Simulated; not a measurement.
# MnPt3 (Pm-3m): a single-point run

Aim: a sound single-point run of MnPt3 (Pm-3m). The structure is shown as the input types it.

Method: DFT r2SCAN, scalar-relativistic, plane waves, PAW.

## 1. The starting structure

Symmetry: Pm-3m, No. 221, cubic system. Conventional cell: a = 3.907 Å, b = 3.907 Å, c = 3.907 Å, α = 90.00°, β = 90.00°, γ = 90.00°. Mn (site symmetry m-3m) is surrounded by 12 Pt at 2.76 Å. Pt (site symmetry 4/mmm) has 4 Mn at 2.76 Å and 8 Pt at 2.76 Å in its first shell of neighbours.

As a file:

```
CELL_PARAMETERS angstrom
3.90704 0.00000 0.00000
0.00000 3.90704 0.00000
0.00000 0.00000 3.90704
ATOMIC_POSITIONS crystal
Mn 0.00000 0.00000 0.00000
Pt 0.00000 0.50000 0.50000
Pt 0.50000 0.00000 0.50000
Pt 0.50000 0.50000 0.00000
```

## 2. Input and run

The input, input.yaml:

```yaml
crystal:
  lattice:
    - [3.9070398973, 0.0, 0.0]
    - [0.0, 3.9070398973, 0.0]
    - [0.0, 0.0, 3.9070398973]
  atoms:
    - { symbol: Mn, position: [0.0, 0.0, 0.0], spin: 3.5 }
    - { symbol: Pt, position: [0.0, 0.5, 0.5] }
    - { symbol: Pt, position: [0.5, 0.0, 0.5] }
    - { symbol: Pt, position: [0.5, 0.5, 0.0] }
basis:
  ecutwfc: 500
  ecutrho_ratio: 4
kpoints:
  mp_grid: { grid: [8, 8, 8] }
hamiltonian:
  xc: r2scan
scf:
  occupations: { method: gaussian, width: 2.0 }
  max_iter: 80
output:
  forces: true
  stress: true
magnetization:
  spin_polarized: true
```

On the command line:

```sh
$ dft run input.yaml --threads 4 --pin off --max-ram 7168MiB --backend cpu --events-out ev --progress --plain --runs-dir out
```

Q: Will this input give a usable result? If not, why, and what should change?

The run converged and reported no error, with warnings (stability check not made). Convergence says nothing about whether the input makes sense.

Look at the input: scf.occupations.width is 2.0. The width is far wider than usual, so occupations near the Fermi level are blurred and the entropy term grows.

The test: set scf.occupations.width to 0.05.

Timing: two timed runs behind this (inputs of 4 atoms) needed 11 s of wall time each, on 4 threads of Arm Neoverse V2. Among them: r2SCAN single point, 11 s. The hosts were shared with other jobs. The program was a development build.
